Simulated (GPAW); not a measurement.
Write an ASE script for GPAW 26.7.0 that does the following.

| Quantity | Value |
| --- | --- |
| Task | band structure |
| Functional | LDA |
| Potentials or basis | the program's PAW data sets (release 1.2.1) made for this functional |
| Cutoff | 800 eV |
| Basis | pw |
| k mesh | 7 × 7 × 7 |
| Occupations | fermi-dirac, width 0.05 eV |
| Spin | no spin polarisation |
| Maxiter | 150 |
| Band path | GXMGRX,MR |
| Band points | 80 |

The system is LaTiO3.

```xyz
5
Lattice="3.9200 0.0000 0.0000 0.0000 3.9200 0.0000 0.0000 0.0000 3.9200" Properties=species:S:1:pos:R:3 pbc="T T T"
La    0.0000    0.0000    0.0000
Ti    1.9600    1.9600    1.9600
O     1.9600    0.0000    1.9600
O     0.0000    1.9600    1.9600
O     1.9600    1.9600    0.0000
```

Measurements of this composition are mostly on another form, of space group No. 62.

The input as run:

run.py

```python
from ase import Atoms
from ase.dft.bandgap import bandgap
from ase.io import write
from ase.units import GPa
from gpaw import GPAW, PW

atoms = Atoms(['La', 'Ti', 'O', 'O', 'O'],
              cell=[[3.92, 0.0, 0.0],
                    [0.0, 3.92, 0.0],
                    [0.0, 0.0, 3.92]],
              scaled_positions=[[0.0, 0.0, 0.0],
                                [0.5, 0.5, 0.5],
                                [0.5, 0.0, 0.5],
                                [0.0, 0.5, 0.5],
                                [0.5, 0.5, 0.0]],
              pbc=True)

calc = GPAW(mode=PW(800),
            xc='LDA',
            kpts={'size': (7, 7, 7), 'gamma': True},
            occupations={'name': 'fermi-dirac', 'width': 0.05},
            nbands=41,
            convergence={'density': 1e-05, 'energy': 1e-05},
            maxiter=150,
            txt='gpaw.txt')
atoms.calc = calc
energy = atoms.get_potential_energy()
forces = atoms.get_forces()
stress = atoms.get_stress()
calc.write('gs.gpw')
write('result.traj', atoms)
print(f'Energy: {energy:.6f} eV')
print('Forces (eV/A):')
print(forces.round(4))
print('Stress (GPa):', (stress / GPa).round(3))
print('Fermi level:', round(calc.get_fermi_level(), 4), 'eV')
print(f'Gap: {bandgap(calc)[0]:.4f} eV, direct: {bandgap(calc, direct=True)[0]:.4f} eV')

path = atoms.cell.bandpath('GXMGRX,MR', npoints=80, eps=1e-4)
bs_calc = calc.fixed_density(kpts=path, symmetry='off', nbands=59,
                             convergence={'bands': 'CBM+6.0', 'eigenstates': 1e-6}, txt='bands.txt')
bs = bs_calc.band_structure()
bs.write('bs.json')
print(f'Gap on the path: {bandgap(bs_calc)[0]:.4f} eV')
```

Potentials or basis: the program's PAW data sets (release 1.2.1) made for this functional, pw.

The run is started by

```sh
$ OMP_NUM_THREADS=1 python run.py
```

Results of the run:

The pressure is -6.6 GPa. The band gap along the path is none (metal or under the smearing width).

Caveat: one-centre terms of the f shell are cut off; spin-orbit coupling is left out, which moves the levels of the heavy elements; an odd number of electrons without spin polarisation forces a metal; a magnetic or distorted state may lie lower; semilocal functionals often make such compounds metallic where correlation or magnetic order opens a gap, which also shifts bond lengths.

Run time: 2.1 min on 1 thread of Intel(R) Xeon(R) 6975P-C (Granite Rapids), on a shared host, peak memory 0.64 GiB.
